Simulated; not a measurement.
B in its lowest state found on the top face of a (011) slab of PtSe₂ (P-3m1 (No. 164)), 3 planes, outer planes PtSe2 (top) and PtSe2 (bottom); 1 a cell of 22.01 Å², its atoms last:

```xyz
10
Lattice="3.7607 0.0000 0.0000 -1.8804 5.8531 0.0000 0.0000 0.0000 24.8055" Properties=species:S:1:pos:R:3 pbc="T T T"
Se    1.8804    5.6983    8.5000
Pt    0.0000    4.0409    8.6966
Se    1.8804    2.3834    8.8932
Se    0.0000    3.8861   11.2061
Pt    1.8779    2.2124   11.3632
Se   -0.0040    0.5266   11.3967
Se    1.8828    2.0453   13.8816
Pt   -0.0049    0.3201   14.0247
Se   -0.0294    4.1542   14.0128
B    -0.0015    5.9301   14.8232
```

These are results of DFT PBEsol, scalar-relativistic, plane waves, PAW, not measurements. Cutoff 420 eV; k points 8×5×1 on the computed 10-atom cell (Γ-centred); Gaussian smearing, width 0.10 eV; no spin polarisation. A dipole correction removes the field between periodic images along c.

The clean top face has a work function of 4.92 eV. Adsorption changes the slab's dipole along +c by Δp = +0.0298 e·Å a cell (+0.14 D an adsorbate).

(1) What change of work function does the Helmholtz equation give?

(2) How does that compare with the calculation?

(3) What does the sign say about the electrons?

Spin-orbit coupling is left out, which matters for the bands of heavy elements. Spin polarisation was left out, and a magnetic state may lie lower.

## Answers

(1) A sheet of dipoles makes a step in an electron's potential energy of −e·Δp/(ε0·A), and e/ε0 = 180.95 eV·Å for Δp in e·Å: −180.95 × (0.0298)/22.01 = -0.24 eV. This is the change of φ(top) − φ(bottom). If the bottom face is unmoved, φ(top) becomes 4.67 eV.

(2) φ(top) changes by -0.05 eV and φ(bottom) by +0.20 eV, so their difference changes by -0.25 eV. The slab is thin enough for the adsorbate to shift the Fermi level against the bottom face too.

(3) The change of dipole points out of the surface, so the work function falls. Electrons move towards the slab, or their spill-out is pushed back. Δp also holds the adsorbate's own dipole and the moves of the surface atoms, so it isn't a charge transfer alone.

Cost: 3 runs of about 24 core-minutes in all, on AMD EPYC 9R45 (Zen 5) (shared hosts).